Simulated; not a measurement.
LiPb: strain energy, fitted

LiPb, Pm-3m, a = 3.576 Å. The structure is a COD entry; whether it is the stable form wasn't checked. The program: PBE, PAW, 420 eV, Γ-centred 12×12×12 mesh on 2 atoms, Gaussian smearing 0.10 eV; no spin polarisation. Series: equal strain along all axes, cell held, atoms fixed by symmetry; x is the strain in per cent. y is the free energy over the unstrained cell, V0 = 22.867 Å³/atom.

| x (%) | y (meV/atom) |
| --- | --- |
| -4.5 | 48.29 |
| -3.0 | 20.21 |
| -1.5 | ? |
| 0.0 | 0.00 |
| 1.5 | 4.61 |
| 3.0 | 17.24 |
| 4.5 | 36.75 |

Task: Fit y = c2 x² + c3 x³ to the other rows, turn c2 into a modulus, and predict the missing energy.

Result: Least squares on the rows shown. y = 2.0968 x² − 0.062629 x³. In eV per unit strain² c2 is 20.97; the stiffness is B for this strain (E = 9/2 B V0 ε², shape held): 2 × 20.97 × 160.2 / (9 × 22.867) = 33 GPa. The unstrained cell keeps some stress along the strain, worth a slope of 0.13 meV/atom per %, which the form leaves out. At x = -1.5 the fit asked for gives 4.93 meV/atom. The run gave 4.69 meV/atom, so the fit is 0.24 meV/atom too high, within twice the rms miss on the fitted rows (0.18 meV/atom).

Spin–orbit coupling is left out, which can shift energies with elements as heavy as these.

Cost: 7 of the runs behind this (PBE single point; inputs of 2 atoms) took 2.7 to 3.8 s of wall time each (median 3 s), on one thread (processor not recorded). The program was a development build.
